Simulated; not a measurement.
Relaxed lattice of NbAs2 against the functional

Method: plane-wave DFT with PAW (420 eV, 500 eV for r²SCAN). Each run relaxes cell and atoms to zero pressure from this start:

```
Nb As
1.0
     4.67850   -1.69115    0.00000
     4.67850    1.69115    0.00000
    -3.83223    0.00000    6.78449
Nb As
2 4
Cartesian
  6.7345 0.0000 2.0652
  -1.2097 0.0000 4.7193
  1.2106 0.2266 0.1744
  4.3142 0.2266 6.6101
  4.0602 -0.0406 2.6649
  1.4645 -0.0406 4.1195
```

- Γ-centred k-mesh: 12×12×6
- occupation rule: Gaussian smearing, 0.1 eV
- spin treatment: unpolarised

Lengths are those of the conventional cell, space group C2/m.

```json
{"functional": "LDA", "a (Å)": "9.275", "b (Å)": "3.343", "c (Å)": "7.722", "β (°)": "119.38", "volume (Å³/atom)": "17.39", "gap on mesh (eV)": "metal"}
{"functional": "PBEsol", "a (Å)": "9.333", "b (Å)": "3.362", "c (Å)": "7.772", "β (°)": "119.39", "volume (Å³/atom)": "17.71", "gap on mesh (eV)": "metal"}
{"functional": "PBE", "a (Å)": "9.435", "b (Å)": "3.411", "c (Å)": "7.868", "β (°)": "119.41", "volume (Å³/atom)": "18.38", "gap on mesh (eV)": "metal"}
```

Cost: 3 runs of about 20 core-minutes in all, on Intel Xeon 6975P-C (Granite Rapids) (shared hosts).